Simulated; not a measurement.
CH3NH2 on a (100) slab of W (Im-3m (No. 229)), 5 planes, outer planes W (top) and W (bottom), 1 a cell of 39.9 Å², relaxed and still whole (its atoms last):

```yaml
crystal:
  lattice:
    - [6.31875, 0.00000, 0.00000]
    - [0.00000, 6.31875, 0.00000]
    - [0.00000, 0.00000, 26.23505]
  atoms:
    - { symbol: W, position: [0.25000, 0.75000, 0.30494] }
    - { symbol: W, position: [0.25000, 0.25000, 0.30494] }
    - { symbol: W, position: [0.75000, 0.75000, 0.30494] }
    - { symbol: W, position: [0.75000, 0.25000, 0.30494] }
    - { symbol: W, position: [0.50000, 0.50000, 0.36515] }
    - { symbol: W, position: [0.50000, 0.00000, 0.36515] }
    - { symbol: W, position: [0.00000, 0.50000, 0.36515] }
    - { symbol: W, position: [0.00000, 0.00000, 0.36515] }
    - { symbol: W, position: [0.74824, 0.24797, 0.42552] }
    - { symbol: W, position: [0.75101, 0.75159, 0.42535] }
    - { symbol: W, position: [0.25211, 0.25225, 0.42541] }
    - { symbol: W, position: [0.24852, 0.74822, 0.42535] }
    - { symbol: W, position: [0.00497, 0.00392, 0.48621] }
    - { symbol: W, position: [0.99636, 0.49528, 0.48624] }
    - { symbol: W, position: [0.49464, 0.99627, 0.48659] }
    - { symbol: W, position: [0.50451, 0.50381, 0.48621] }
    - { symbol: W, position: [0.22159, 0.71841, 0.54330] }
    - { symbol: W, position: [0.27497, 0.27889, 0.54586] }
    - { symbol: W, position: [0.77977, 0.77997, 0.54367] }
    - { symbol: W, position: [0.72411, 0.21898, 0.54281] }
    - { symbol: C, position: [0.07741, 0.27986, 0.66005] }
    - { symbol: N, position: [0.26702, 0.21874, 0.63042] }
    - { symbol: H, position: [0.94072, 0.19360, 0.64424] }
    - { symbol: H, position: [0.04905, 0.44983, 0.65485] }
    - { symbol: H, position: [0.09457, 0.24100, 0.70074] }
    - { symbol: H, position: [0.29080, 0.05742, 0.63231] }
    - { symbol: H, position: [0.40018, 0.28797, 0.64511] }
```

Computed with DFT PBE+D3(BJ), scalar-relativistic, plane waves, PAW. Cutoff 420 eV; k points 3×3×1 on the computed 27-atom cell (Γ-centred); Gaussian smearing, width 0.10 eV; no spin polarisation. The cell repeats along c with a dipole correction in the vacuum.

It binds with 1.99 eV a molecule against the clean slab and the free molecule (no zero-point or thermal terms); its shortest contact is N–W 2.25 Å. Take first-order desorption with no barrier to adsorption, no reaction on the face and an assumed prefactor of 10^13 s⁻¹.

Task: How long does a molecule stay at 573 K?

Result: τ = ν⁻¹·exp(E/k_BT) with k_BT = 0.0494 eV: E/k_BT = 40.3, so τ ≈ 3×10^4 s. It outlasts a purge of seconds.

Task: Where does its peak lie in a desorption experiment heated at 2 K/s?

Result: The peak obeys E/(k_B·T_p²) = (ν/β)·exp(−E/k_BT_p). Solving gives T_p ≈ 714 K (E/k_BT_p = 32.3). An error of 0.1 eV in E moves it by about 36 K, and larger molecules have larger prefactors, which lowers it.

The molecule may also break up before it leaves, which wasn't tried.

An atom lies near a switch of its D3 coefficient C6 between reference coordination numbers, so the dispersion energy changes steeply there and can make or shift the minimum.

Wall-clock times, where recorded: PBE+D3(BJ) cell relaxation, 1.4 s; PBE+D3(BJ) single point (3 runs, 7 to 27 atoms), 7.1 to 50 s each; PBE+D3(BJ) relaxation (4 runs, 7 to 27 atoms), 23 s to 29 min each. They ran on 4 threads of various Intel Xeon processors. Launch command of the longest: `dft run input.yaml --threads 4 --pin off --max-ram 10240MiB --backend cpu --events-out ev --progress --plain --runs-dir out`. The times give a sense of scale, and aren't a controlled comparison. The hosts were shared with other jobs. The program was a development build.
